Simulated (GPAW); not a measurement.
Here is a GPAW 26.7.0 calculation.

The input run.py:

```python
from ase import Atoms
from ase.calculators.mixing import SumCalculator
from ase.filters import FrechetCellFilter
from ase.io import write
from ase.optimize import BFGS
from dftd4.ase import DFTD4
from gpaw import GPAW, PW, setup_paths

setup_paths.insert(0, '.')

atoms = Atoms(['Zn', 'Ni'],
              cell=[[2.9083, 0.0, 0.0],
                    [0.0, 2.9083, 0.0],
                    [0.0, 0.0, 2.9083]],
              scaled_positions=[[0.5, 0.5, 0.5],
                                [0.0, 0.0, 0.0]],
              pbc=True)
atoms.set_initial_magnetic_moments([0.0, 0.0])

calc = GPAW(mode=PW(600),
            xc='PBEsol',
            kpts={'size': (9, 9, 9), 'gamma': True},
            occupations={'name': 'fermi-dirac', 'width': 0.1, 'fixmagmom': True},
            setups={'Ni': ':d,6.2'},
            spinpol=True,
            nbands=25,
            convergence={'density': 1e-05, 'forces': 0.0001},
            maxiter=150,
            txt='gpaw.txt')
atoms.calc = SumCalculator([calc, DFTD4(method='pbesol')])
opt = BFGS(FrechetCellFilter(atoms), trajectory='relax.traj', logfile='-')
done = opt.run(fmax=0.01, steps=40)
calc.write('gs.gpw')
write('result.traj', atoms)
print('Converged:', done)
print('Cell:', atoms.cell.cellpar().round(4))
print('Volume:', round(atoms.get_volume(), 4))
print(atoms.get_scaled_positions().round(5))
```

Potentials or basis: PAW data sets generated in the run's folder for this functional, pw.

Run with:

```bash
$ gpaw-setup -f PBEsol Ni Zn
$ OMP_NUM_THREADS=1 python run.py
```

Q: Predict the relaxed cell.

A: a = 2.805 Å, b = 2.805 Å, c = 2.805 Å, α = 90.00°, β = 90.00°, γ = 90.00°.

Q: Predict the relaxed volume.

A: 11.03 Å³/atom.

Q: Estimate the space group after relaxing (to 0.05 Å).

A: Pm-3m (No. 221).

Q: Predict the dispersion energy per atom.

A: -0.254 eV.

Final structure:
```
Zn Ni
1.0
     2.80487    0.00000    0.00000
     0.00000    2.80487    0.00000
     0.00000    0.00000    2.80487
Zn Ni
1 1
Direct
  0.50000 0.50000 0.50000
  0.00000 0.00000 0.00000
```

Caveat: each step starts from the last one's moments, so a moment once lost doesn't come back; the stock nickel data set gives pressures a few GPa off other programs; the real-space grid changes only in steps as the cell moves; the volume moved by -10 % from the deposited cell, more than functionals usually miss; the total moment is fixed, so each spin has its own Fermi level; the U is typed as a test and isn't derived for this compound. The state reached can hang on the start; a lower one may exist.

Run time: the PBEsol+D4+U cell relaxation behind this (2 atoms in its input) needed 2.5 min (wall time) on one thread of Arm Neoverse V1. The host was shared with other jobs, which can slow a run.
